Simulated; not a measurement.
All numbers below come from DFT PBE, scalar-relativistic, plane waves, PAW.

Structure of YPt$_{2}$:

```xyz
6
Lattice="0.0000 3.8476 3.8476 3.8476 0.0000 3.8476 3.8476 3.8476 0.0000" Properties=species:S:1:pos:R:3 pbc="T T T"
Y     3.8476    3.8476    3.8476
Y     5.7714    5.7714    5.7714
Pt    0.9619    0.9619    0.9619
Pt    0.9619    2.8857    2.8857
Pt    2.8857    2.8857    0.9619
Pt    2.8857    0.9619    2.8857
```

Plane waves to 420 eV, a k mesh through Γ of 8×8×8 on the computed 6-atom cell and Gaussian smearing (0.10 eV); no spin polarisation.

Levels along Γ–X–U | K–Γ–L–W–X, in eV from the Fermi level, sorted by energy at each point. Points in fractions of the primitive reciprocal vectors: Γ (0.000 0.000 0.000), X (0.500 0.000 0.500), U (0.625 0.250 0.625), K (0.375 0.375 0.750), L (0.500 0.500 0.500), W (0.500 0.250 0.750).
| point | k (1/Å, with 2π) | band 44 | band 45 | band 46 | band 47 | band 48 | band 49 | band 50 |
| --- | --- | --- | --- | --- | --- | --- | --- | --- |
| Γ | 0.000 | -0.96 | -0.36 | -0.36 | -0.36 | 0.53 | 0.53 | 0.53 |
| - | 0.117 | -0.81 | -0.47 | -0.47 | -0.43 | 0.27 | 0.56 | 0.65 |
| - | 0.233 | -0.76 | -0.71 | -0.71 | -0.56 | -0.19 | 0.66 | 0.90 |
| - | 0.350 | -0.99 | -0.99 | -0.91 | -0.65 | -0.04 | 0.91 | 1.14 |
| - | 0.467 | -1.28 | -1.28 | -1.08 | -0.65 | 0.10 | 1.27 | 1.33 |
| - | 0.583 | -1.52 | -1.52 | -1.29 | -0.54 | 0.12 | 1.50 | 1.50 |
| - | 0.700 | -1.66 | -1.66 | -1.49 | -0.36 | 0.02 | 1.65 | 1.65 |
| X | 0.817 | -1.70 | -1.64 | -1.64 | -0.16 | -0.16 | 1.71 | 1.71 |
| - | 0.858 | -1.71 | -1.64 | -1.60 | -0.16 | -0.15 | 1.70 | 1.72 |
| - | 0.899 | -1.74 | -1.63 | -1.53 | -0.17 | -0.12 | 1.66 | 1.73 |
| - | 0.940 | -1.78 | -1.61 | -1.45 | -0.18 | -0.07 | 1.60 | 1.74 |
| - | 0.982 | -1.84 | -1.59 | -1.38 | -0.21 | -0.01 | 1.54 | 1.71 |
| - | 1.023 | -1.90 | -1.56 | -1.30 | -0.24 | 0.07 | 1.48 | 1.63 |
| - | 1.064 | -1.97 | -1.52 | -1.21 | -0.29 | 0.16 | 1.42 | 1.54 |
| U | 1.105 | -2.04 | -1.49 | -1.13 | -0.34 | 0.26 | 1.37 | 1.45 |
| K | 1.105 | -2.04 | -1.49 | -1.13 | -0.34 | 0.26 | 1.37 | 1.45 |
| - | 1.229 | -2.08 | -1.38 | -0.86 | -0.49 | 0.54 | 1.27 | 1.28 |
| - | 1.353 | -1.76 | -1.26 | -0.62 | -0.61 | 0.69 | 1.25 | 1.25 |
| - | 1.476 | -1.30 | -1.12 | -0.72 | -0.43 | 0.60 | 1.11 | 1.35 |
| - | 1.600 | -0.92 | -0.87 | -0.75 | -0.38 | 0.28 | 0.80 | 1.15 |
| - | 1.724 | -0.68 | -0.65 | -0.53 | -0.46 | -0.08 | 0.60 | 0.90 |
| - | 1.847 | -0.81 | -0.47 | -0.46 | -0.43 | 0.24 | 0.54 | 0.66 |
| Γ | 1.971 | -0.96 | -0.36 | -0.36 | -0.36 | 0.53 | 0.53 | 0.53 |
| - | 2.072 | -0.89 | -0.45 | -0.42 | -0.42 | 0.35 | 0.53 | 0.62 |
| - | 2.173 | -0.93 | -0.80 | -0.33 | -0.33 | -0.03 | 0.53 | 0.81 |
| - | 2.274 | -1.13 | -1.13 | -0.11 | -0.04 | -0.04 | 0.53 | 0.94 |
| - | 2.375 | -1.32 | -1.32 | -0.02 | 0.30 | 0.30 | 0.53 | 0.97 |
| - | 2.476 | -1.43 | -1.43 | 0.17 | 0.53 | 0.55 | 0.55 | 0.95 |
| - | 2.577 | -1.47 | -1.47 | 0.39 | 0.53 | 0.62 | 0.62 | 1.02 |
| L | 2.678 | -1.48 | -1.48 | 0.50 | 0.53 | 0.62 | 0.62 | 1.07 |
| - | 2.761 | -1.50 | -1.48 | 0.28 | 0.37 | 0.64 | 0.78 | 1.04 |
| - | 2.843 | -1.54 | -1.48 | -0.09 | 0.13 | 0.64 | 0.92 | 1.00 |
| - | 2.926 | -1.66 | -1.46 | -0.45 | -0.09 | 0.55 | 1.06 | 1.06 |
| - | 3.008 | -1.89 | -1.43 | -0.68 | -0.25 | 0.38 | 1.19 | 1.21 |
| - | 3.091 | -2.13 | -1.38 | -0.84 | -0.31 | 0.20 | 1.33 | 1.35 |
| - | 3.173 | -2.21 | -1.29 | -0.99 | -0.26 | 0.02 | 1.45 | 1.47 |
| W | 3.256 | -2.27 | -1.15 | -1.15 | -0.14 | -0.14 | 1.52 | 1.52 |
| - | 3.314 | -2.20 | -1.18 | -1.18 | -0.13 | -0.13 | 1.53 | 1.53 |
| - | 3.372 | -2.11 | -1.25 | -1.25 | -0.12 | -0.12 | 1.56 | 1.56 |
| - | 3.431 | -2.01 | -1.35 | -1.35 | -0.11 | -0.11 | 1.60 | 1.60 |
| - | 3.489 | -1.92 | -1.44 | -1.44 | -0.11 | -0.11 | 1.64 | 1.64 |
| - | 3.547 | -1.83 | -1.52 | -1.52 | -0.13 | -0.13 | 1.68 | 1.68 |
| - | 3.606 | -1.75 | -1.59 | -1.59 | -0.15 | -0.15 | 1.70 | 1.70 |
| X | 3.664 | -1.70 | -1.64 | -1.64 | -0.16 | -0.16 | 1.71 | 1.71 |

Spin-orbit coupling is left out, which matters for the bands of heavy elements.

Cost: 1 run of about 1.2 core-minutes, on Intel Xeon Platinum 8488C (Sapphire Rapids) (shared hosts).